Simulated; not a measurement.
# Cu2O (Cuprite) (Pn-3m): single point with PBE

Aim: the single point of Cu2O (Cuprite) with PBE.

All numbers are computed with an electronic-structure code; they aren't measurements. Logs are shortened: lines on timing, memory, paths and dates and some standing lists are left out, and cuts for length are marked.

**What was measured.**

From “Importance of surface oxygen vacancies for ultrafast hot carrier relaxation and transport in Cu2O”, 2021, arxiv:2103.03167, for a bulk crystal of Cu2O: band gap 2.17 eV (direct).

How close the calculation comes is told below.

### 1 The crystal as given

The structure is cubic, space group Pn-3m (No. 224). The conventional cell has a = 4.260 Å, b = 4.260 Å, c = 4.260 Å, α = 90.00°, β = 90.00°, γ = 90.00°. Around Cu (site symmetry -3m) lie 2 O at 1.84 Å. O (site symmetry -43m) has 4 Cu at 1.84 Å as nearest neighbours.

### 2 Single point, PBE

File input.yaml:

```yaml
crystal:
  lattice:
    - [4.26, 0.0, 0.0]
    - [0.0, 4.26, 0.0]
    - [0.0, 0.0, 4.26]
  atoms:
    - { symbol: Cu, position: [0.75, 0.25, 0.75] }
    - { symbol: Cu, position: [0.75, 0.75, 0.25] }
    - { symbol: Cu, position: [0.25, 0.75, 0.75] }
    - { symbol: Cu, position: [0.25, 0.25, 0.25] }
    - { symbol: O, position: [0.5, 0.5, 0.5] }
    - { symbol: O, position: [0.0, 0.0, 0.0] }
kpoints:
  mp_grid: { grid: [4, 4, 4] }
scf:
  occupations: { method: fermi_dirac, width: 0.04 }
hamiltonian:
  xc: pbe
  pseudopotentials: { kind: all_electron, lapw: { basis_error: 0.002 } }
output:
  forces: true
  stress: true
  eigenvalues: true
```

Potentials or basis: all-electron LAPW, scalar-relativistic.

Launch:

```bash
$ dft run input.yaml --threads 4 --pin off --max-ram 12288MiB --backend cpu --events-out ev --progress --plain --runs-dir out
```

The program printed:

```text
Warning: RAYON_NUM_THREADS=4 ignored (pool sized by the plan → 4); use --threads N
LAPW: plane waves up to 10.965 Å⁻¹, error target 2.0e-3 eV per atom; small_component_spin mean_spin; O in spheres of 0.822 Å, 8 of its electrons in bands, Dirac shells []; Cu in spheres of 1.022 Å, 19 of its electrons in bands, Dirac shells [] (how accurate: hamiltonian.pseudopotentials.lapw.basis_error, Limitations)
Engine: dft, x86_64-unknown-linux-gnu
Pseudopotentials: kind: all_electron
Pseudopotential: Cu, LAPW, valence charge 19, lapw/all_electron/scalar/gaussian/Cu, Koelling and Harmon's equation, gaussian nucleus
Pseudopotential: O, LAPW, valence charge 8, lapw/all_electron/scalar/gaussian/O, Koelling and Harmon's equation, gaussian nucleus
Functional definition: PBE
  parameter kappa = 0.804
  parameter beta = 0.06672455060314922
  exchange = pbe_x(kappa = kappa, mu = beta*pi^2/3)
  correlation = pbe_c(beta = beta)
Crystal: 6 atoms, lattice volume = 77.309 Å³
Basis set: ecut = 458.06219520584096 eV, 1743 PW (Γ), exchange–correlation at level 2
Bands: 56, of which v1, the nominal top of the filled ones, is band 46 counted from 1 (45 counted from 0)
Symmetry: 48 space group operations
Space group: Pn-3m (ITA 224), of the structure as read, at distance tolerance 4.3e-5 Å
k-points: 10 of 64
Non-local potential: Cu, projectors of the file, none
Non-local potential: O, projectors of the file, none
Initial density: superposition of atomic densities (chi_scale 0.1, normalization cell, long waves kept (reshape's long-wave potential 0.00 eV rms))
Initial wavefunctions: plane waves of lowest kinetic energy (no species holds an atomic orbital)
Functional: x = pbe(κ = 0.804, μ = 0.2195149727645171), c = pbe(β = 0.06672455060314922)
iter 1 solved again at ethr=1.31e-2 eV; its pass at ethr=1.00e-1 eV (dr2=1.21e1 eV) is discarded
SCF iter   1: F=—  HF=-184237.393573 eV  |F-HF|=—  |Δ(HF+E_count)|=         —  Δρ=1.24e-1  dr2=1.21e1  ethr=1.31e-2  ⟨swp⟩=2.0  Hψ=3494  notcnv=0
preconditioner: auto → Resta (q_TF=auto, 2.809 Å⁻¹)  ε∞=10.6  [insulator: Δε(μ)=0.119 eV  Ē_g=10.214 eV  σ=0.040 eV  W_gap=0.62  n_scr=26 (ndim 8)  ℏωp=31.6 eV  f_vac=0.006  D(μ)=0.61/eV (n_scr^D=0)  ε∞_Penn≈10.6]
SCF iter   2: F=—  HF=-184238.828598 eV  |F-HF|=—  |Δ(HF+E_count)|=    1.44e0  Δρ=6.32e-2  dr2=2.39e0  ethr=1.31e-2  ⟨swp⟩=3.0  Hψ=1838  notcnv=0
SCF iter   3: F=—  HF=-184231.476623 eV  |F-HF|=—  |Δ(HF+E_count)|=    7.35e0  Δρ=2.07e-2  dr2=4.78e-1  ethr=2.60e-3  ⟨swp⟩=3.0  Hψ=1907  notcnv=0
SCF iter   4: F=—  HF=-184231.365777 eV  |F-HF|=—  |Δ(HF+E_count)|=         —  Δρ=1.39e-2  dr2=2.10e-1  ethr=5.20e-4  ⟨swp⟩=2.0  Hψ=1700  notcnv=0
the basis was enlarged: its passes take 623.7 KiB over the memory plan, 4 of 4 planned eigensolver slots
iter 5 solved again at ethr=1.60e-5 eV; its pass at ethr=2.29e-4 eV (dr2=1.47e-2 eV) is discarded
SCF iter   5: F=—  HF=-184231.330772 eV  |F-HF|=—  |Δ(HF+E_count)|=   3.50e-2  Δρ=5.26e-3  dr2=1.47e-2  ethr=1.60e-5  ⟨swp⟩=2.0  Hψ=2843  notcnv=0
SCF iter   6: F=—  HF=-184231.318730 eV  |F-HF|=—  |Δ(HF+E_count)|=   1.20e-2  Δρ=1.43e-3  dr2=9.20e-4  ethr=1.60e-5  ⟨swp⟩=2.0  Hψ=1601  notcnv=0
SCF iter   7: F=—  HF=-184231.318201 eV  |F-HF|=—  |Δ(HF+E_count)|=   5.29e-4  Δρ=3.12e-4  dr2=1.11e-4  ethr=1.00e-6  ⟨swp⟩=2.8  Hψ=1616  notcnv=0
SCF iter   8: F=—  HF=-184231.318210 eV  |F-HF|=—  |Δ(HF+E_count)|=   8.89e-6  Δρ=1.18e-4  dr2=9.33e-6  ethr=1.21e-7  ⟨swp⟩=3.0  Hψ=1660  notcnv=0
SCF iter   9: F=—  HF=-184231.318214 eV  |F-HF|=—  |Δ(HF+E_count)|=   4.04e-6  Δρ=5.69e-5  dr2=2.55e-6  ethr=1.01e-8  ⟨swp⟩=2.1  Hψ=1602  notcnv=0
SCF iter  10: F=—  HF=-184231.318213 eV  |F-HF|=—  |Δ(HF+E_count)|=   5.67e-7  Δρ=1.43e-5  dr2=1.63e-7  ethr=2.78e-9  ⟨swp⟩=2.0  Hψ=1601  notcnv=0
SCF iter  11: F=-184231.318213 eV  HF=-184231.318213 eV  |F-HF|=2.33e-10  |Δ(HF+E_count)|=   6.18e-8  Δρ=1.49e-6  dr2=1.66e-9  ethr=1.77e-10  ⟨swp⟩=2.0  Hψ=1601  notcnv=0
SCF 1 converged in 11 iterations: F = -184231.318213 eV  dr2 = 1.66e-9
SCF converged after 11 iterations
Free energy (F): -184231.318213 eV
Harris-Foulkes:  -184231.318213 eV  (|F-HF|=2.33e-10)
Internal energy: -184231.318170 eV  (E = F + TS)
E sigma→0 (E₀):  -184231.318192 eV
Entropy (-TS):   -0.000043 eV (-0.007 meV/atom)
Fermi energy:    11.226666 eV
--- Per-component energies (eV) ---
  E_band       = -3822.223030
  E_kinetic    = 187325.134119
  E_xc         = -7826.225405
  E_electrostatic = -363730.226884  (all electrons and nuclei)
  E_smearing   = -0.000043  (= −TS)
  E_closure    = 0.000000  (closes the sum)
  E_atoms      = -184203.936833  (free atoms, spherical and without spin; not in F)
  Σ components = -184231.318213   (vs F -184231.318213, Δ=0.00e0)
  Basis errors (estimates in eV, not in F): energy 9.5e-4 per atom: plane waves 8.6e-4 (5.1e-4 summed), levels above the bands 4.7e-123, relativity 1.5e-7, radial functions 9.8e-5, core shells 3.0e-8; eigenvalues (radial functions only) 7.3e-6; not estimated: angular momenta, meshes, grids; target (lapw.basis_error) 2.0e-3; muffin-tin radii O 0.822 Å, Cu 1.022 Å
--- Forces (eV/Å), atoms counted from 1 ---
  atom   1  Cu    -0.00000000     0.00000000     0.00000000
  atom   2  Cu    -0.00000000     0.00000000    -0.00000000
  atom   3  Cu    -0.00000000     0.00000000     0.00000000
  atom   4  Cu    -0.00000000     0.00000000    -0.00000000
  atom   5  O     -0.00000000     0.00000000     0.00000000
  atom   6  O     -0.00000000     0.00000000     0.00000000
  max |Σ_I F_I| component: 4.34e-19 eV/Å
--- Stress (GPa, compression-positive) ---
        3.344266       0.000000       0.000000
        0.000000       3.344266       0.000000
        0.000000       0.000000       3.344266
  P = ⅓ Tr σ = 3.3443 GPa (33.443 kbar)
--- Band table (eV; the first three rows and the last of 10) ---
  k-point 0: bands = ["-496.3692", "-496.3692", "-101.1386", "-101.1371", "-101.1371", "-101.1371", "-58.6818", "-58.6678", "-58.6678", "-58.6678", "-58.4685", "-58.4685", "-58.4609", "-58.4609", "-58.4609", "-58.4575", "-58.4575", "-58.4575", "-9.2792", "-8.5282", "3.6356", "3.6356", "3.6356", "6.0268", "6.0753", "6.0753", "6.0753", "7.8996", "7.8996", "8.0314", "8.0314", "8.0314", "8.9140", "8.9140", "9.0283", "9.0283", "9.0283", "9.1754", "9.1754", "9.1754", "9.3634", "9.3634", "9.3634", "10.9335", "10.9335", "10.9335", "11.4720", "12.1328", "12.1328", "18.8407", "18.8407", "18.8407", "20.2057", "20.2057", "20.2057", "21.4334"]
  k-point 1: bands = ["-496.3692", "-496.3692", "-101.1384", "-101.1373", "-101.1371", "-101.1371", "-58.6797", "-58.6698", "-58.6678", "-58.6678", "-58.4674", "-58.4669", "-58.4620", "-58.4605", "-58.4605", "-58.4591", "-58.4578", "-58.4578", "-9.1681", "-8.6364", "3.7938", "3.8601", "3.8601", "5.1561", "5.5677", "5.5677", "6.7063", "8.0108", "8.0133", "8.1978", "8.3851", "8.3851", "8.8880", "8.8945", "8.9109", "8.9571", "9.0597", "9.0597", "9.1794", "9.2797", "9.2797", "9.3794", "9.3794", "9.5616", "10.7844", "10.7844", "11.9945", "13.0516", "13.5085", "17.8923", "18.2706", "18.5773", "18.5773", "19.2049", "19.2049", "22.9861"]
  k-point 2: bands = ["-496.3692", "-496.3692", "-101.1379", "-101.1379", "-101.1371", "-101.1371", "-58.6748", "-58.6748", "-58.6677", "-58.6677", "-58.4647", "-58.4647", "-58.4630", "-58.4630", "-58.4600", "-58.4600", "-58.4584", "-58.4584", "-8.9008", "-8.9008", "4.2507", "4.2507", "4.3034", "4.3034", "4.9737", "4.9737", "7.5014", "7.5014", "8.3572", "8.3572", "8.5522", "8.5522", "8.7471", "8.7471", "8.8974", "8.8974", "8.8988", "8.8988", "9.0627", "9.0627", "9.2487", "9.2487", "9.7324", "9.7324", "10.5402", "10.5402", "13.1835", "13.1835", "15.1335", "15.1335", "18.3132", "18.3132", "18.5812", "18.5812", "20.1900", "20.1900"]
  k-point 9: bands = ["-496.3692", "-496.3692", "-101.1376", "-101.1374", "-101.1374", "-101.1374", "-58.6823", "-58.6677", "-58.6677", "-58.6677", "-58.4677", "-58.4677", "-58.4677", "-58.4579", "-58.4579", "-58.4577", "-58.4577", "-58.4577", "-9.1005", "-8.6060", "3.7324", "3.7324", "3.7324", "5.1929", "5.1929", "5.1929", "7.6892", "7.6892", "7.6892", "8.4072", "8.4072", "8.6317", "8.6317", "8.6317", "8.9850", "8.9850", "8.9850", "9.1865", "9.1865", "9.1865", "9.3091", "9.3091", "9.9558", "10.3603", "10.3603", "10.3603", "13.3452", "13.3452", "13.3452", "15.7996", "15.7996", "15.7996", "17.9829", "18.5996", "24.8083", "24.8083"]
```

It took 16 s on 4 threads of Intel Xeon at 2.50GHz (Skylake/Cascade Lake), shared host; peak memory 0.54 GiB.

What came out:

| Item | Value |
| --- | --- |
| Free energy | -184231.3182 eV |
| Pressure | 3.3 GPa |
| Band gap on the k mesh | 0.54 eV, direct |

### 3 Against experiment

Step 2. Against the measured gap of Cu2O, 2.17 eV (direct; quoted in “Importance of surface oxygen vacancies for ultrafast hot carrier relaxation and transport in Cu2O”, 2021, arxiv:2103.03167), the calculated 0.54 eV is off by -1.63 eV. So large a miss can be the level of theory's own, or it may mean another phase, state or a wrong row. The value is that of PBE, without temperature or zero-point motion. Semilocal functionals fall short of measured gaps as a rule.
